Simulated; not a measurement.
# Si: stiffness from a series of strains

```yaml
crystal:
  lattice:
    - [0.00000, 2.71547, 2.71547]
    - [2.71547, 0.00000, 2.71547]
    - [2.71547, 2.71547, 0.00000]
  atoms:
    - { symbol: Si, position: [0.50000, 0.50000, 0.50000] }
    - { symbol: Si, position: [0.75000, 0.75000, 0.75000] }
```

Atom numbers follow the list: Si1, Si2.

The structure is an experimental refinement, used without relaxation.

All numbers below come from DFT, PBE, all-electron LAPW, scalar-relativistic.

Sampling and basis: a Γ-centred 11×11×11 k mesh, Fermi–Dirac smearing of 0.08 eV, basis error target 0.25 meV/atom, no spin polarisation.

The strain is applied along the Cartesian axes of the cell as listed (γ is the engineering shear, twice εxy = εyz = εzx). Fractional coordinates are held (clamped ions).

σ is the change of stress from the unstrained cell, whose pressure is 1.97 GPa (positive in compression); in σ tension is positive, so slopes are stress–strain coefficients at that pressure.

Only quantities that a quadratic follows smoothly over the whole series are listed; rougher ones are left out.

| γ | σxy (GPa) |
| --- | --- |
| -0.0300 | -3.36 |
| -0.0100 | -1.07 |
| 0.0000 | 0.00 |
| 0.0100 | 1.03 |
| 0.0200 | 2.01 |
| 0.0300 | 2.96 |

Problem. Fit the series and read off the stiffness at zero strain.

Solution. Least-squares fits y = p0 + p1 x + p2 x² to the rows give σxy (GPa): p1 = 105, p2 = -220. So C44 (clamped ions) = 105 GPa.

Problem. One run, at γ = -0.0200, is withheld. Predict its row.

Solution. The fits give -2.19; the run gave -2.19.

Timing: 7 timed runs behind this (inputs of 2 atoms) took 7 to 16 s of wall time each (median 15 s), on one thread of Intel Xeon Platinum 8488C (Sapphire Rapids), where recorded. Launch command of the longest: `dft run input.yaml --threads 1 --pin off --max-ram 3072MiB --backend cpu --events-out ev --progress --plain --runs-dir out`. Some hosts were shared, so the times are rough. The program was a development build.
